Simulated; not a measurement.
InTe, 2 atoms in the cell. The structure is cubic, space group Fm-3m (No. 225). Conventional cell: a = 6.160 Å, b = 6.160 Å, c = 6.160 Å, α = 90.00°, β = 90.00°, γ = 90.00°. Te (site symmetry m-3m) has 6 In at 3.08 Å as nearest neighbours. Around In (site symmetry m-3m) lie 6 Te at 3.08 Å. 

| Quantity | Value |
| --- | --- |
| Program | unnamed code |
| Task | single point |
| Functional | PBEsol |
| Potentials or basis | all-electron LAPW, scalar-relativistic |
| Cutoff | 199 eV (chosen from the basis error) |
| Basis error allowed | 0.001 eV/atom |
| k mesh | 8 × 8 × 8 |
| Occupations | fermi-dirac, width 0.05 eV |
| Spin | no spin polarisation |

Potentials or basis: all-electron LAPW, scalar-relativistic.

Launch:

```sh
$ dft run input.yaml --threads 1 --pin off --max-ram 3072MiB --backend cpu --events-out ev --progress --plain --runs-dir out
```

Hardware: 1 thread of Arm Neoverse V2, on a shared host.

Q: Estimate the wall time of this run.

A: It took 7.6 s on 1 thread of Arm Neoverse V2, on a shared host, peak memory 0.31 GiB. Counts: scf iterations 7, plane waves 339, k points 29, bands 27.
